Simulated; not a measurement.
TiSeS under changes of volume

One of the cells (21.715 Å³/atom); the others are scaled copies at fixed shape and fractional positions:

```
CELL_PARAMETERS angstrom
3.48827 0.00000 0.00000
-1.74413 3.02093 0.00000
0.00000 0.00000 6.18189
ATOMIC_POSITIONS crystal
Se 0.66667 0.33333 0.24321
Ti 0.33333 0.66667 0.98598
S 0.00000 0.00000 0.77081
```

The cell comes from a database or a generator and needn't be the stable form of this composition.

* Program: an electronic-structure code
* Functional: LDA
* Potentials or basis: built-in PAW
* Cutoff: 420 eV (not typed: the program's choice for these potentials)
* k mesh: 9 × 9 × 5
* Occupations: fermi-dirac, width 0.05 eV
* Spin: no spin polarisation

```csv
volume (Å³/atom),energy over the lowest point (meV/atom),pressure (GPa),largest force (eV/Å)
20.412,0.00,0.1,0.546
20.846,2.53,-1.9,0.296
21.280,10.05,-3.6,0.170
21.715,22.05,-5.2,0.320
22.149,38.08,-6.6,0.519
22.583,?,?,?
23.017,80.58,-9.0,0.876
```

Question: What does the run at 22.583 Å³/atom give?

Answer: Energy over the lowest point 57.71 meV/atom; pressure -7.9 GPa; largest force 0.704 eV/Å.

Worked out: A Birch-Murnaghan fit of order 3 (a polynomial in V^(-2/3)) to the other rows has its minimum at 20.42 Å³/atom with B0 = V·E''(V) = 96 GPa and B' = 4.1 at fixed shape and positions, which overstates the stiffness. It gives 57.70 meV/atom at 22.583 Å³/atom, against the run's 57.71, and -dE/dV = -7.9 GPa, against -7.9.

Energies are extrapolated to zero smearing.

Caveats: the PAW data sets come from PBE, with cores solved anew for the run's functional, which leaves a small shift of forces and pressure.

Run times: 7 timed runs behind this (LDA single point; inputs of 3 atoms) needed 9.2 to 15 s of wall time each (median 10 s), on 2 threads of AMD EPYC (Zen 3). Launch command: `dft run input.yaml --threads 2 --pin off --max-ram 5632MiB --backend cpu --events-out ev --progress --plain --runs-dir out`. The hosts were shared with other jobs. The program was a development build.
